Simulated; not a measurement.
# ZnGeP2: further runs on the relaxed cell

The task, for ZnGeP2: repeat the electronic structure at other levels of theory.

Method: DFT PBE, scalar-relativistic, plane waves, PAW.

2 further runs of the same task are left out: 2 set aside as unsound or not needed.

**1. Starting point**

Symmetry: I-42d, No. 122, tetragonal system. The conventional cell has a = 5.500 Å, b = 5.500 Å, c = 10.844 Å, α = 90.00°, β = 90.00°, γ = 90.00°. Around Zn (site symmetry -4) lie 4 P at 2.38 Å. Ge (site symmetry -4) has 4 P at 2.36 Å as nearest neighbours. P (site symmetry 2) has 2 Ge at 2.36 Å and 2 Zn at 2.38 Å as nearest neighbours.

As a file:

```cif
data_structure
_symmetry_space_group_name_H-M 'I-42d'
_symmetry_Int_Tables_number 122
_cell_length_a 5.5002
_cell_length_b 5.5002
_cell_length_c 10.8441
_cell_angle_alpha 90.000
_cell_angle_beta 90.000
_cell_angle_gamma 90.000
_cell_volume 328.05
loop_
_atom_site_label
_atom_site_type_symbol
_atom_site_symmetry_multiplicity
_atom_site_Wyckoff_symbol
_atom_site_fract_x
_atom_site_fract_y
_atom_site_fract_z
_atom_site_occupancy
Zn1 Zn 4 a 0.00000 0.00000 0.00000 1
Ge1 Ge 4 b 0.50000 0.50000 0.00000 1
P1 P 8 d 0.25339 0.25000 0.12500 1
```

This cell was relaxed beforehand with the same method: volume 20.50 Å³/atom, gap on the mesh 1.14 eV.

**2. Level of theory: PBE with spin-orbit coupling**

Contents of input.yaml:

```yaml
crystal:
  lattice:
    - [-2.7500814167, 2.7500814167, 5.4220272045]
    - [2.7500814167, -2.7500814167, 5.4220272045]
    - [2.7500814167, 2.7500814167, -5.4220272045]
  atoms:
    - { symbol: Zn, position: [0.0, 0.0, 0.0] }
    - { symbol: Zn, position: [0.75, 0.25, 0.5] }
    - { symbol: Ge, position: [0.5, 0.5, 0.0] }
    - { symbol: Ge, position: [0.25, 0.75, 0.5] }
    - { symbol: P, position: [0.375, 0.3783883391, 0.5033883391] }
    - { symbol: P, position: [0.6216116609, 0.125, 0.9966116609] }
    - { symbol: P, position: [0.875, 0.8716116609, 0.4966116609] }
    - { symbol: P, position: [0.1283883391, 0.625, 0.0033883391] }
basis:
  ecutwfc: 420
kpoints:
  mp_grid: { grid: [8, 8, 8] }
  band_path:
    path:
      - [[0.0, 0.0, 0.0], [0.0, 0.0, 0.5], [0.25, 0.25, 0.25], [0.0, 0.5, 0.0], [0.0, 0.0, 0.0], [0.5, 0.5, -0.5], [0.31431433, 0.68568567, -0.31431433]]
      - [[-0.31431433, 0.31431433, 0.31431433], [0.0, 0.0, 0.0]]
      - [[0.0, 0.0, 0.5], [-0.12862865, 0.12862865, 0.5]]
      - [[0.5, 0.5, -0.12862865], [0.5, 0.5, -0.5]]
    npoints: 10
hamiltonian:
  xc: pbe
scf:
  occupations: { method: gaussian, width: 0.02 }
output:
  forces: true
  stress: true
  eigenvalues: true
  populations: true
  dos: { projected: true, de: 0.02 }
  bader: false
  write_density: true
  write_potential: true
  elf: true
  volumetric_format: npy
magnetization:
  noncollinear: true
  spin_orbit: true
```

Started as:

```console
dft run input.yaml --threads 4 --pin off --max-ram 10240MiB --backend cpu --events-out ev --progress --plain --runs-dir out
```

Output:

```text
Warning: RAYON_NUM_THREADS=4 ignored (pool sized by the plan → 4); use --threads N
Engine: dft, x86_64-unknown-linux-gnu
Pseudopotentials: kind: paw_fr
Pseudopotential: Zn, paw_fr, valence charge 12, recommended cutoff 420 eV (normal), Zn.paw#standard-fr
Pseudopotential: Ge, paw_fr, valence charge 14, recommended cutoff 420 eV (normal), Ge.paw#standard-fr
Pseudopotential: P, paw_fr, valence charge 5, recommended cutoff 420 eV (normal), P.paw#standard-fr
Functional definition: PBE
  parameter kappa = 0.804
  parameter beta = 0.06672455060314922
  exchange = pbe_x(kappa = kappa, mu = beta*pi^2/3)
  correlation = pbe_c(beta = beta)
non-collinear run that drives no moment, with spin-orbit: no starting moment large enough to seed its density (crystal.atoms[].spin), no starting occupations that ask for one, no magnetisation constraint and no magnetic field, so the semilocal B_xc is pinned to zero
Crystal: 8 atoms, lattice volume = 164.026 Å³
Basis set: ecut = 420 eV, 3203 PW (Γ), exchange–correlation on 90×90×90 points (8 copies of the dense FFT grid, shifted against one another)
Bands: 88, of which v1, the nominal top of the filled ones, is band 72 counted from 1 (71 counted from 0)
Symmetry: 8 space group operations + 8 with time reversal
Magnetic group: BNS 122.334 (UNI 994), of the structure as read, at distance tolerance 5.5e-5 Å
k-points: 59 of 512 (time reversal used)
Projection manifold: j_resolved (fully-relativistic pseudo-atomic orbitals)
Non-local potential: Zn, projectors of the file, l = 0: 2, l = 1: 4, l = 2: 6, l = 3: 2
Non-local potential: Ge, projectors of the file, l = 0: 2, l = 1: 4, l = 2: 6, l = 3: 2
Non-local potential: P, projectors of the file, l = 0: 2, l = 1: 4, l = 2: 4
PAW form: soft (Blöchl's): semilocal exchange-correlation on the pseudo side does not see the compensation charge
PAW one-centre angular grid: Zn, 590 points (default); XC on 64 Gauss nodes
PAW one-centre angular grid: Ge, 590 points (default); XC on 64 Gauss nodes
PAW one-centre angular grid: P, 110 points (default); XC on 64 Gauss nodes
Initial density: superposition of atomic densities (chi_scale 0.1, normalization cell, long waves kept (reshape's long-wave potential 0.03 eV rms))
Initial wavefunctions: pseudopotential atomic-orbital guess
Functional: x = pbe(κ = 0.804, μ = 0.2195149727645171), c = pbe(β = 0.06672455060314922)
SCF iter   1: F=—  HF=-18253.615271 eV  |F-HF|=—  |Δ(HF+E_count)|=         —  Δρ=3.94e-2  dr2=2.99e0  dr2_m=0.00e0 (ungated)  ethr=3.10e-3  |M|=0.00e0 ∫|m|=0.00e0 μB  |m|>n=0.0e0 m-floor=0.0e0 τ_xc=0.0e0  β_m=0.30  ⟨swp⟩=8.0  Hψ=27111  notcnv=0  defer=44
preconditioner: auto → Resta (q_TF=auto, 2.378 Å⁻¹)  ε∞=4.0  [insulator: Δε(μ)=1.372 eV  Ē_g=14.196 eV  σ=0.020 eV  W_gap=1.00  n_scr=36 (ndim 8)  ℏωp=24.6 eV  f_vac=0.000  D(μ)=0.00/eV (n_scr^D=0)  ε∞_Penn≈4.0]
spin=Noncollinear: Resta preconditioning applied to the charge; magnetization (m_x, m_y, m_z) channels mix plain (no charge-response kernel on spin).
SCF iter   2: F=—  HF=-18253.184378 eV  |F-HF|=—  |Δ(HF+E_count)|=   4.31e-1  Δρ=2.81e-2  dr2=1.35e0  dr2_m=0.00e0 (ungated)  ethr=3.10e-3  |M|=0.00e0 ∫|m|=0.00e0 μB  |m|>n=0.0e0 m-floor=0.0e0 τ_xc=0.0e0  β_m=0.59  ⟨swp⟩=2.0  Hψ=6358  notcnv=0  defer=602
SCF iter   3: F=—  HF=-18252.940527 eV  |F-HF|=—  |Δ(HF+E_count)|=   2.44e-1  Δρ=6.18e-3  dr2=5.79e-2  dr2_m=0.00e0 (ungated)  ethr=1.87e-3  |M|=0.00e0 ∫|m|=0.00e0 μB  |m|>n=0.0e0 m-floor=0.0e0 τ_xc=0.0e0  β_m=0.64  ⟨swp⟩=2.8  Hψ=7376  notcnv=0  defer=604
SCF iter   4: F=—  HF=-18252.944078 eV  |F-HF|=—  |Δ(HF+E_count)|=   3.55e-3  Δρ=3.78e-3  dr2=1.66e-2  dr2_m=0.00e0 (ungated)  ethr=8.04e-5  |M|=0.00e0 ∫|m|=0.00e0 μB  |m|>n=0.0e0 m-floor=0.0e0 τ_xc=0.0e0  β_m=0.59  ⟨swp⟩=2.7  Hψ=9786  notcnv=0  defer=604
SCF iter   5: F=—  HF=-18252.942569 eV  |F-HF|=—  |Δ(HF+E_count)|=   1.51e-3  Δρ=1.09e-3  dr2=2.14e-3  dr2_m=0.00e0 (ungated)  ethr=2.30e-5  |M|=0.00e0 ∫|m|=0.00e0 μB  |m|>n=0.0e0 m-floor=0.0e0 τ_xc=0.0e0  β_m=0.57  ⟨swp⟩=2.1  Hψ=8544  notcnv=0  defer=598
SCF iter   6: F=—  HF=-18252.943403 eV  |F-HF|=—  |Δ(HF+E_count)|=   8.35e-4  Δρ=5.45e-4  dr2=4.69e-4  dr2_m=0.00e0 (ungated)  ethr=2.98e-6  |M|=0.00e0 ∫|m|=0.00e0 μB  |m|>n=0.0e0 m-floor=0.0e0 τ_xc=0.0e0  β_m=0.78  ⟨swp⟩=2.0  Hψ=7500  notcnv=0  defer=598
SCF iter   7: F=—  HF=-18252.944167 eV  |F-HF|=—  |Δ(HF+E_count)|=   7.63e-4  Δρ=1.04e-4  dr2=1.68e-5  dr2_m=0.00e0 (ungated)  ethr=6.51e-7  |M|=0.00e0 ∫|m|=0.00e0 μB  |m|>n=0.0e0 m-floor=0.0e0 τ_xc=0.0e0  β_m=0.84  ⟨swp⟩=2.0  Hψ=7883  notcnv=0  defer=598
SCF iter   8: F=—  HF=-18252.944217 eV  |F-HF|=—  |Δ(HF+E_count)|=   4.98e-5  Δρ=1.83e-5  dr2=3.97e-7  dr2_m=0.00e0 (ungated)  ethr=2.33e-8  |M|=0.00e0 ∫|m|=0.00e0 μB  |m|>n=0.0e0 m-floor=0.0e0 τ_xc=0.0e0  β_m=0.92  ⟨swp⟩=2.1  Hψ=8854  notcnv=0  defer=598
SCF iter   9: F=-18252.944218 eV  HF=-18252.944218 eV  |F-HF|=1.37e-8  |Δ(HF+E_count)|=   1.23e-6  Δρ=7.72e-6  dr2=7.93e-8  dr2_m=0.00e0 (ungated)  ethr=1.39e-10  |M|=0.00e0 ∫|m|=0.00e0 μB  |m|>n=0.0e0 m-floor=0.0e0 τ_xc=0.0e0  ⟨swp⟩=17.6  Hψ=42485  notcnv=0
SCF 1 converged in 9 iterations: F = -18252.944218 eV  dr2 = 7.93e-8
NSCF: frozen V_eff on 94 k-points
SCF converged after 9 iterations
Magnetization: |M| = 0.0000 μB,  M = (+0.0000, +0.0000, +0.0000) μB
Absolute magnetization: 0.0000 μB (∫|m|)
  site 0: m = (+0.0000, +0.0000, +0.0000) μB, |m| = 0.0000 μB  (R = 0.98 Å)
  site 1: m = (+0.0000, +0.0000, +0.0000) μB, |m| = 0.0000 μB  (R = 0.98 Å)
  site 2: m = (+0.0000, +0.0000, +0.0000) μB, |m| = 0.0000 μB  (R = 0.97 Å)
  site 3: m = (+0.0000, +0.0000, +0.0000) μB, |m| = 0.0000 μB  (R = 0.97 Å)
  site 4: m = (+0.0000, +0.0000, +0.0000) μB, |m| = 0.0000 μB  (R = 0.97 Å)
  site 5: m = (+0.0000, +0.0000, +0.0000) μB, |m| = 0.0000 μB  (R = 0.97 Å)
  site 6: m = (+0.0000, +0.0000, +0.0000) μB, |m| = 0.0000 μB  (R = 0.97 Å)
  site 7: m = (+0.0000, +0.0000, +0.0000) μB, |m| = 0.0000 μB  (R = 0.97 Å)
Free energy (F): -18252.944218 eV
Harris-Foulkes:  -18252.944218 eV  (|F-HF|=1.37e-8)
Internal energy: -18252.944218 eV  (E = F + TS)
E sigma→0 (E₀):  -18252.944218 eV
Fermi energy:    7.617608 eV
--- Per-component energies (eV) ---
  E_band       = -295.385947
  E_kinetic    = 762.996048
  E_local      = -9329.302009  (includes V_loc(G=0)·N_el)
  E_nonlocal   = 2196.281943
  E_hartree    = 3996.554484
  E_xc         = -671.326974
  E_vxc        = -475.920775  (∫ρ·V_xc dr)
  E_paw        = -9969.485374  (= ΣΔE_a)
  E_vpaw       = -1442.565473  (= ΣTr[D̂ρ^β])
  E_aug_tail   = -0.000069  (compensation charges beyond the density's cutoff)
  E_ewald      = -5238.662265
  E_smearing   = -0.000000  (= −TS)
  E_closure    = -0.000000  (closes the sum)
  Σ components = -18252.944218   (vs F -18252.944218, Δ=0.00e0)
--- Forces (eV/Å), atoms counted from 1 ---
  atom   1  Zn     0.00000000     0.00000000    -0.00000000
  atom   2  Zn     0.00000000    -0.00000000    -0.00000000
  atom   3  Ge     0.00000000     0.00000000    -0.00000000
  atom   4  Ge     0.00000000    -0.00000000     0.00000000
  atom   5  P     -0.00145412     0.00000000     0.00000000
  atom   6  P     -0.00000000     0.00145412     0.00000000
  atom   7  P      0.00145412    -0.00000000     0.00000000
  atom   8  P      0.00000000    -0.00145412     0.00000000
  max |Σ_I F_I| component: 1.43e-17 eV/Å
--- Stress (GPa, compression-positive) ---
       -0.016222      -0.000000       0.000000
        0.000000      -0.016222      -0.000000
        0.000000      -0.000000      -0.009443
  P = ⅓ Tr σ = -0.0140 GPa (-0.140 kbar)
--- Band table (eV; the first three rows and the last of 59) ---
  k-point 0: bands = ["-18.1050", "-18.1050", "-18.1028", "-18.1028", "-18.1026", "-18.1026", "-18.0978", "-18.0978", "-17.5337", "-17.5337", "-17.5293", "-17.5293", "-17.5166", "-17.5166", "-17.5144", "-17.5144", "-17.5127", "-17.5127", "-17.5101", "-17.5101", "-5.9713", "-5.9713", "-3.0608", "-3.0608", "-3.0480", "-3.0480", "-3.0453", "-3.0453", "-2.1439", "-2.1439", "0.0556", "0.0556", "0.0605", "0.0605", "0.1465", "0.1465", "0.1947", "0.1947", "0.2854", "0.2854", "0.3706", "0.3706", "0.4202", "0.4202", "0.5336", "0.5336", "0.6010", "0.6010", "0.6204", "0.6204", "0.6456", "0.6456", "2.1390", "2.1390", "2.8884", "2.8884", "2.9540", "2.9540", "3.2189", "3.2189", "3.5190", "3.5190", "4.5443", "4.5443", "4.5665", "4.5665", "6.9283", "6.9283", "6.9877", "6.9877", "7.0521", "7.0521", "8.2170", "8.2170", "8.4957", "8.4957", "8.6853", "8.6853", "10.0922", "10.0922", "10.2436", "10.2436", "10.3452", "10.3452", "11.7592", "11.7592", "11.7613", "11.7613"]
  k-point 1: bands = ["-18.1051", "-18.1047", "-18.1033", "-18.1029", "-18.1023", "-18.1021", "-18.0980", "-18.0979", "-17.5340", "-17.5329", "-17.5300", "-17.5288", "-17.5170", "-17.5163", "-17.5150", "-17.5145", "-17.5124", "-17.5124", "-17.5102", "-17.5101", "-5.8681", "-5.8681", "-3.3435", "-3.3420", "-3.1753", "-3.1731", "-3.0592", "-3.0564", "-1.8764", "-1.8716", "-0.1067", "-0.0587", "0.0658", "0.0765", "0.1309", "0.1405", "0.1961", "0.2233", "0.3127", "0.3128", "0.3829", "0.4001", "0.4304", "0.4721", "0.4819", "0.5133", "0.5898", "0.5938", "0.6351", "0.6498", "0.6980", "0.7679", "2.1002", "2.1005", "2.8774", "2.8999", "2.9245", "2.9353", "3.5580", "3.5594", "3.5881", "3.5953", "4.4736", "4.4783", "4.7421", "4.7606", "5.8490", "5.8521", "6.6286", "6.6435", "6.9062", "6.9106", "8.6722", "8.6742", "8.8310", "8.8354", "9.4831", "9.4981", "10.1468", "10.1576", "10.3465", "10.3727", "10.7363", "10.7609", "11.3067", "11.3126", "11.3745", "11.3828"]
  k-point 2: bands = ["-18.1052", "-18.1043", "-18.1038", "-18.1031", "-18.1017", "-18.1014", "-18.0985", "-18.0983", "-17.5340", "-17.5319", "-17.5309", "-17.5287", "-17.5173", "-17.5162", "-17.5159", "-17.5149", "-17.5118", "-17.5117", "-17.5103", "-17.5101", "-5.5751", "-5.5750", "-3.8205", "-3.8193", "-3.4195", "-3.4157", "-3.1205", "-3.1158", "-1.4250", "-1.4216", "-0.2503", "-0.2135", "0.0585", "0.0918", "0.1135", "0.1217", "0.1908", "0.2394", "0.3097", "0.3116", "0.3926", "0.4261", "0.4347", "0.4521", "0.4610", "0.5055", "0.5472", "0.5847", "0.6224", "0.6803", "0.7114", "0.7677", "1.8597", "1.8627", "2.7296", "2.7667", "3.4974", "3.5374", "3.9066", "3.9493", "3.9886", "3.9958", "4.3314", "4.3362", "4.9835", "4.9912", "5.3391", "5.3393", "5.8173", "5.8222", "6.7318", "6.7363", "8.8929", "8.8938", "9.0380", "9.0499", "9.9682", "9.9749", "10.6768", "10.7468", "10.8083", "10.8150", "10.8409", "10.8591", "11.2157", "11.2342", "11.4866", "11.5008"]
  k-point 58: bands = ["-18.1043", "-18.1043", "-18.1043", "-18.1043", "-18.0998", "-18.0998", "-18.0998", "-18.0998", "-17.5316", "-17.5316", "-17.5316", "-17.5316", "-17.5159", "-17.5159", "-17.5159", "-17.5159", "-17.5109", "-17.5109", "-17.5109", "-17.5109", "-5.0435", "-5.0435", "-5.0435", "-5.0435", "-3.0877", "-3.0877", "-3.0877", "-3.0877", "-0.6659", "-0.6659", "-0.6659", "-0.6659", "0.1367", "0.1367", "0.1367", "0.1367", "0.1872", "0.1872", "0.1872", "0.1872", "0.4382", "0.4382", "0.4382", "0.4382", "0.5465", "0.5465", "0.5465", "0.5465", "0.6305", "0.6305", "0.6305", "0.6305", "3.2658", "3.2658", "3.2658", "3.2658", "3.5859", "3.5859", "3.5859", "3.5859", "4.5722", "4.5722", "4.5722", "4.5722", "5.1741", "5.1741", "5.1741", "5.1741", "5.7430", "5.7430", "5.7430", "5.7430", "8.3050", "8.3050", "8.3050", "8.3050", "8.5736", "8.5736", "8.5736", "8.5736", "9.4852", "9.4852", "9.4852", "9.4852", "10.6773", "10.6773", "10.6773", "10.6773"]
--- Löwdin populations: 8 sites ---
  site symbol       q [e]
     0     Zn     10.7567
     1     Zn     10.7567
     2     Ge     13.7291
     3     Ge     13.7291
     4      P      5.6026
     5      P      5.6026
     6      P      5.6026
     7      P      5.6026
  spilling = 0.008580 (of n_electrons = 72.000000)
```

It took 4.1 min on 4 threads of Intel Xeon at 2.50GHz (Skylake/Cascade Lake), shared host; peak memory 2.5 GiB.

Per atom:

| atom | Löwdin electrons |
| --- | --- |
| Zn1 | 10.76 |
| Zn2 | 10.76 |
| Ge3 | 13.73 |
| Ge4 | 13.73 |
| P5 | 5.60 |
| P6 | 5.60 |
| P7 | 5.60 |
| P8 | 5.60 |

The Löwdin counts miss 0.62 of the 72 electrons, which the atomic orbitals do not span, so they are no charges.

From bands.tsv, the levels nearest the gap at the path's corners, in eV from the valence-band top:

```
point  band 69  band 70  band 71  band 72  band 73  band 74  band 75  band 76
    Γ    -0.06    -0.06     0.00     0.00     1.17     1.17     1.44     1.44
    X    -0.73    -0.73    -0.73    -0.73     1.13     1.13     1.14     1.14
    P    -1.09    -1.08    -1.08    -1.08     1.75     1.76     1.76     1.76
    N    -1.59    -1.59    -0.94    -0.94     2.29     2.29     2.46     2.46
    Γ    -0.06    -0.06     0.00     0.00     1.17     1.17     1.44     1.44
    M    -1.31    -1.31    -1.31    -1.31     1.25     1.25     1.25     1.25
    S    -1.15    -1.13    -0.83    -0.82     1.43     1.43     2.44     2.44
   S0    -1.15    -1.13    -0.83    -0.82     1.43     1.43     2.44     2.44
    Γ    -0.06    -0.06     0.00     0.00     1.17     1.17     1.44     1.44
    X    -0.73    -0.73    -0.73    -0.73     1.13     1.13     1.14     1.14
    R    -1.08    -1.08    -1.05    -1.05     1.50     1.50     1.51     1.51
    G    -1.08    -1.08    -1.05    -1.05     1.50     1.50     1.51     1.51
    M    -1.31    -1.31    -1.31    -1.31     1.25     1.25     1.25     1.25
```

Highest filled and lowest empty level along the path:

```
distance (1/Å)  highest filled (eV)  lowest empty (eV)
          0.00                 0.00               1.17
          0.32                -0.23               1.75
          0.65                -0.59               1.54
          0.87                -0.77               1.19
          0.98                -0.97               1.52
          1.10                -1.08               1.75
          1.33                -1.11               1.79
          1.55                -0.97               2.17
          1.80                -0.77               2.11
          2.05                -0.27               1.95
          2.31                 0.00               1.17
          2.54                -0.53               1.42
          2.77                -1.20               1.34
          2.97                -1.28               1.23
          3.14                -1.07               1.26
          3.31                -0.82               1.43
          3.53                -0.86               1.73
          3.82                -0.38               1.96
          4.03                -0.73               1.13
          4.11                -0.80               1.20
          4.20                -0.96               1.38
          4.30                -1.17               1.68
          4.54                -1.37               1.72
          4.78                -1.32               1.27
```

States per cell in windows of 1 eV, from dos.tsv and pdos.tsv (zero at the valence-band top):

```csv
from,to,total,Zn 3d,Ge 4p,P 3s,P 3p
-8,-7,3.69,1.98,0.10,0.34,0.66
-7,-6,18.44,16.56,0.31,0.28,0.90
-6,-5,1.55,0.35,0.18,0.13,0.58
-5,-4,3.10,0.16,0.62,0.14,1.70
-4,-3,4.83,0.15,1.29,0.17,2.90
-3,-2,4.52,0.15,0.72,0.27,3.11
-2,-1,4.38,0.15,0.33,0.17,3.47
-1,0,2.36,0.08,0.12,0.04,1.98
0,1,0.00,0.00,0.00,0.00,0.00
1,2,3.03,0.02,0.40,0.23,1.34
2,3,3.81,0.01,1.16,0.36,1.10
```

The solved bands begin to run out at 3.6 eV, so nothing above is shown.

A further 29 or so states lie below the table's range.

The maps below are laid out on this run's own conventional cell (a, b, c = 5.500, 5.500, 10.844 Å).

Density in a lattice plane of the grid's cell (edges 5.50 and 10.84 Å, at 0.000 of the third edge), which holds Zn and Ge.

Values in e/Å³, 12 rows by 6 columns:
```
 0.49  0.21  0.10  0.05  0.10  0.21
 0.05  0.10  0.21  0.49  0.21  0.10
 0.02  0.06  0.47 44.49  0.47  0.06
 0.06  0.11  0.22  0.49  0.22  0.11
 0.53  0.25  0.10  0.05  0.10  0.25
56.72  0.50  0.06  0.02  0.06  0.50
 0.53  0.27  0.11  0.06  0.11  0.27
 0.06  0.11  0.27  0.52  0.27  0.11
 0.02  0.06  0.50 54.97  0.50  0.06
 0.05  0.10  0.25  0.52  0.25  0.10
 0.49  0.22  0.11  0.06  0.11  0.22
45.72  0.47  0.06  0.02  0.06  0.47
```
Columns run along the first of these edges and rows up along the second, over one cell in 6 and 12 even steps from the bottom left corner. Atoms in the plane (fractional): Zn at (0.00, 0.00), Zn at (0.50, 0.75), Ge at (0.00, 0.50), Ge at (0.50, 0.25).

ELF in the same plane.

Ten even steps from ' ' (0.00) to '@' (0.56):
```
  ::--++::      ::++--::
--==##%%**--::--**%%##==
::--**%%##==--==##%%**--
    ::++--::  ::--++::  
    ..----      ----..  
  ..==**==::  ::==**==..
::==##@@%%==--==%%@@##==
**##@@%%**--::--**%%@@##
::++##++::      ::++##++
  ..**++..      ..++**..
::++%%##--..  ..--##%%++
**##@@%%**==::==**%%@@%%
::==**%%@@%%**##@@%%**==
  ..--##%%++::++%%##--..
    ..++**..  ..**++..  
    ::++##++::++##++::  
::--**%%@@##**##@@%%**--
--==%%@@##==::==##@@%%==
  ::--**==..  ..==**--::
    ----..      ..----  
```
Columns run along the first of these edges and rows up along the second, over one cell in 12 and 20 even steps from the bottom left corner. Atoms in the plane (fractional): Zn at (0.00, 0.00), Zn at (0.50, 0.75), Ge at (0.00, 0.50), Ge at (0.50, 0.25).

Both are smooth fields of the valence electrons: close to the nuclei they are not physical.

The highest ELF values outside the cores: 0.93 on the P–Zn line, 0.8 Å from P; 0.93 in the shell around P, 0.7 Å from P; 0.89 on the P–Ge line, 0.9 Å from P.

(Part 1 of 2 ends here.)
